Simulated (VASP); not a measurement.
# Density of states: face-centred cubic elements

PBE, VASP 6.6.1. Cutoff, mesh and other numerical settings are chosen for each system.

| System | States at the Fermi level (1/eV/atom) |
|---|---|
| Ca | ? |
| Sc | 1.821 |
| Ti | 1.702 |
| Ni | 1.625 |
| Cu | 0.300 |
| Rh | 1.268 |

What does the same calculation give for Ca?

## Answer

States at the Fermi level (1/eV/atom): 1.583.

## Input for Ca

INCAR.step1:
```
GGA = PE
ISMEAR = 1
SIGMA = 0.1
LWAVE = False
LCHARG = True
NBANDS = 19
PREC = Accurate
LASPH = True
LREAL = False
ALGO = Normal
EDIFF = 1E-6
NELM = 120
GGA_COMPAT = False
ENCUT = 520
```

INCAR.step2:
```
GGA = PE
ISMEAR = -5
LWAVE = False
LCHARG = False
NBANDS = 19
PREC = Accurate
LASPH = True
LREAL = False
ALGO = Normal
EDIFF = 1E-6
NELM = 120
GGA_COMPAT = False
ENCUT = 520
NEDOS = 4001
LORBIT = 11
EMIN = -15.1832
EMAX = 9.8168
ICHARG = 11
```

KPOINTS.step1:
```
k-points
0
Gamma
  9 9 9
```

KPOINTS.step2:
```
Automatic mesh
0
Gamma
  20 20 20
  0 0 0
```

POSCAR:
```
Ca
1.0
    0.0000000000      2.7942000000      2.7942000000
    2.7942000000      0.0000000000      2.7942000000
    2.7942000000      2.7942000000      0.0000000000
Ca
1
Direct
    0.0000000000      0.0000000000      0.0000000000
```

Commands (each step's output is kept before the next begins):
```
cat potpaw_PBE.64/Ca_sv/POTCAR > POTCAR
cp INCAR.step1 INCAR
cp KPOINTS.step1 KPOINTS
mpirun -np 1 vasp_std > vasp.out
cp INCAR.step2 INCAR
cp KPOINTS.step2 KPOINTS
mpirun -np 1 vasp_std > vasp.out
```

Time and hardware: 6 timed runs behind this took 55 s to 2.2 min of wall time each (median 69 s), on one MPI rank of various AMD EPYC and Intel Xeon processors. The hosts were shared with other jobs.
